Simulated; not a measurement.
An input for the program (ZnNi):

File run.py:

```python
import json

import ase.io
import numpy as np

import dft as az

atoms = ase.io.read("ZnNi.cif")
atoms.info.pop("occupancy", None)
atoms.set_initial_magnetic_moments([0.0, 1.0])

calculation = (
    az.Crystal.from_ase(atoms)
    .calculation()
    .kpoints(9, 9, 9)
    .functional("lda", dispersion="rvv10")
    .pseudopotentials(kind="paw")
    .hubbard("Ni", "d", u_eff=2.0)
    .spin("collinear")
    .scf(extra_bands=6)
    .occupations(method="fermi_dirac", width=0.15)
    .band_structure(path=(((0.0, 0.0, 0.0), (0.0, 0.5, 0.0), (0.5, 0.5, 0.0), (0.0, 0.0, 0.0), (0.5, 0.5, 0.5),
        (0.0, 0.5, 0.0)), ((0.5, 0.5, 0.0), (0.5, 0.5, 0.5))), intervals=14)
    .forces()
    .stress()
    .band_table(publish=True)
)
outcome = calculation.run(threads=2, events_out="events.jsonl")

report = outcome.report
for line in open("events.jsonl"):
    event = json.loads(line)
    if event["event"] == "scf_iter":
        d = event["data"]
        print(f"SCF {d['iter']:3d}  HF = {d['harris_foulkes_ev']:.6f} eV  dr2 = {d['dr2_ev']:.2e} eV")
    elif event["event"] in ("relax_step", "md_step"):
        d = event["data"]
        print(f"{event['event']} {d['step']:3d}  E = {d['lagrangian_ev']:.6f} eV")
np.set_printoptions(precision=5, suppress=True, linewidth=110)
print("converged:", report["converged"], "after", report["n_iterations"], "iterations")
print(f"free energy {report['free_energy_ev']:.6f} eV, Fermi level {report['fermi_energy_ev']:.4f} eV")
for key in ("band_edges_ev", "magnetization_mub", "site_moments_mub", "site_moments_nc_mub", "forces_ev_ang",
                "stress_gpa"):
    if report.get(key) is not None:
        print(key, np.array(report[key]), sep="\n")
```

File ZnNi.cif:

```cif
data_ZnNi
_cell_length_a 2.90830000
_cell_length_b 2.90830000
_cell_length_c 2.90830000
_cell_angle_alpha 90.00000000
_cell_angle_beta 90.00000000
_cell_angle_gamma 90.00000000
_space_group_name_H-M_alt 'P1'
_space_group_name_Hall 'P 1'
_space_group_IT_number 1
loop_
_space_group_symop_operation_xyz
'x,y,z'
loop_
_atom_site_label
_atom_site_type_symbol
_atom_site_symmetry_multiplicity
_atom_site_Wyckoff_symbol
_atom_site_fract_x
_atom_site_fract_y
_atom_site_fract_z
_atom_site_occupancy
Zn1 Zn 1 a 0.5000000000 0.5000000000 0.5000000000 1
Ni1 Ni 1 a 0.0000000000 0.0000000000 0.0000000000 1
```

Potentials or basis: built-in PAW.

The run is started by

```sh
$ python run.py
```

What does the program do with it?

The run stopped without a result. It printed:

Output:

```text
Traceback (most recent call last):
  File "run.py", line 28, in <module>
  [frames inside libraries left out]
dft.RefusalError: inconsistent input (hamiltonian.dispersion, hamiltonian.xc): `dispersion: rvv10` has no canonical (b, C) pairing for the chosen semilocal exchange/correlation — only rPW86-x + PBE96-c (the original rVV10) and r²SCAN are tabulated
```

The run behind this (2 atoms in its input) lasted 0.89 s of wall time on 2 threads of Arm Neoverse V1. The host was shared with other jobs. The program was a development build.
